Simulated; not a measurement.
# How the functional changes GdCu2 (database cell start)

The compound was started in one structure type and brought to zero pressure at each level (plane-wave PAW code unnamed, Gaussian smearing of 0.05 eV, scalar-relativistic unless SOC, spin–orbit coupling, is named). PBE+U (6 eV): U_eff = 6 eV on Gd 4f.

The start was a cell from the Materials Project, which holds hypothetical structures too.

The cell at PBE (neighbours within 15 % of each site's shortest distance, so a longer bond may be listed from one end only): The structure is orthorhombic, space group Imma (No. 74). Conventional cell: a = 4.351 Å, b = 6.901 Å, c = 7.366 Å, α = 90.00°, β = 90.00°, γ = 90.00°. Cu (site symmetry m) is surrounded by 4 Cu at 2.51 to 2.74 Å. Gd (site symmetry mm2) has 12 Cu at 2.99 to 3.15 Å as nearest neighbours.

```tsv
level	cutoff (eV)	k-mesh	final group	a (Å)	b (Å)	c (Å)	V (Å³/atom)	gap (eV)	B0 (GPa)	E_f (eV/atom)	largest moment (μB)	moments
PBE	420	8×8×8	Imma	4.351	6.901	7.366	18.43	metal	73	-0.25	6.98	parallel
r²SCAN	500	8×8×8	Imma	4.317	6.870	7.250	17.92	metal	–	-0.20	7.13	parallel
```

Q: Predict the results of PBE+U (6 eV) (420 eV, 8×8×8 mesh).

A: final group Imma, a (Å) 4.344, b (Å) 6.933, c (Å) 7.370, V (Å³/atom) 18.50, gap (eV) metal, largest moment (μB) 7.12, moments parallel (†).

Volumes against PBE: PBE+U (6 eV) +0.4 %, r²SCAN −2.8 %. With the Hubbard U the volume changes by +0.4 %, the largest moment goes from 6.98 to 7.12 μB and no gap opens. The formation energy spans 0.05 eV/atom over the functionals (PBE lowest, r²SCAN highest); the spread holds the functional's effect on the elements as well as on the compound.

† A lower electronic state or magnetic order may exist, which would shift these entries. The magnetic order is the one that the runs kept or chose among a few; it needn't be the lowest. Without a U the 4f levels of Gd lie too near the Fermi level. The heavy elements are treated without spin–orbit coupling. The PAW datasets are PBE ones. E_f is the formation energy from the elements run alike, at 0 K, without zero-point energy; it is good to about 0.01 eV/atom as a calculation, less where an element has an open f shell.

All runs used the PAW datasets of the set soft_2.

Run times: 7 of the runs behind this (inputs of 6 atoms) took 2.6 to 3.8 min of wall time each (median 2.9 min), on 4 threads of Arm Neoverse V2. Launch command: `dft run input.yaml --threads 4 --pin off --max-ram 7168MiB --backend cpu --events-out ev --progress --plain --runs-dir out`. The hosts were shared, and the program was a development build.
